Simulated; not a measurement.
# Pb: the effect of functional

The system is Pb.

```xyz
2
Lattice="3.0982 -1.7846 0.0000 3.0982 1.7846 0.0000 -2.1570 0.0000 6.2148" Properties=species:S:1:pos:R:3 pbc="T T T"
Pb    4.0629    0.0000    4.5137
Pb   -0.0235    0.0000    1.7010
```

This isn't the form of Pb at room conditions, which is fcc.

The cell isn't the ideal one: volume scaled by 1.06.

Alike in all runs:

- Program: an electronic-structure code
- Task: single point
- Potentials or basis: all-electron LAPW, scalar-relativistic
- Cutoff: 166 eV (chosen from the basis error)
- Basis error allowed: 0.001 eV/atom
- k mesh: 9 × 9 × 5
- Occupations: fermi-dirac, width 0.05 eV
- Spin: no spin polarisation

```csv
functional,pressure (GPa),largest force (eV/Å)
LDA,-4.9,0.26
PBEsol,-3.6,0.23
r2SCAN,?,?
```

Q: What does the run with functional r2SCAN give?

A: Pressure -2.4 GPa; largest force 0.25 eV/Å.

Runs at the PBE level aren't shown here.

Wall times with 2 atoms in the input: LDA single point, 23 s; PBEsol single point, 24 s; r2SCAN single point, 30 s. They ran on one thread of Intel Xeon Platinum 8488C (Sapphire Rapids). Each time covers all that its run computed. The hosts were shared with other jobs. The program was a development build.
